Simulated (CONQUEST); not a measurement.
Crystal: GaP.

```xyz
4
Lattice="3.8541 0.0000 0.0000 0.0000 3.8541 0.0000 0.0000 0.0000 5.4505" Properties=species:S:1:pos:R:3 pbc="T T T"
Ga    0.0341    0.0276    5.4039
Ga    1.9612    1.9547    2.6786
P     0.0007    1.9280    1.3483
P     1.9278    0.0010    4.0736
```

The cell isn't the ideal one: atoms moved at random, drawn with an rms of 0.05 Å.

Base run:

| Property | Result |
| --- | --- |
| Program | CONQUEST 1.3 |
| Functional | PBE |
| Potentials or basis | PseudoDojo NC PBE, DZ, grid cutoff 120 Ha |
| k mesh | 7 × 7 × 5 |
| Occupations | fermi-dirac, width 0.05 eV |
| Spin | no spin polarisation |

Its results: band gap on the k mesh 1.66 eV; pressure 5.0 GPa; largest force 0.583 eV/Å.

**Question.** After a change of settings the same cell gave: band gap on the k mesh 1.36 eV; pressure 3.5 GPa; largest force 0.582 eV/Å. Which change was it?
A. potentials or basis from PseudoDojo NC PBE, DZ, grid cutoff 120 Ha to PseudoDojo NC PBE, SZ, grid cutoff 120 Ha
B. potentials or basis from PseudoDojo NC PBE, DZ, grid cutoff 120 Ha to PseudoDojo NC PBE, SZP, grid cutoff 120 Ha
C. potentials or basis from PseudoDojo NC PBE, DZ, grid cutoff 120 Ha to PseudoDojo NC PBE, DZP, grid cutoff 300 Ha

**Answer.** C.

Caveats: an odd mesh through Γ misses points on the zone boundary, where band edges often lie; the basis of atomic orbitals isn't converged, which shifts pressures, moduli and gaps; the atomic basis is small (some runs); the box holds several primitive cells, so bands are folded and the points are those of the box's own zone (some runs).

Time and hardware: 8 timed runs behind this (PBE single point) took 24 s to 2.3 min of wall time each (median 56 s), on one thread of various Intel Xeon processors. Launch command: `Conquest`. The hosts were shared, so the times are rough.
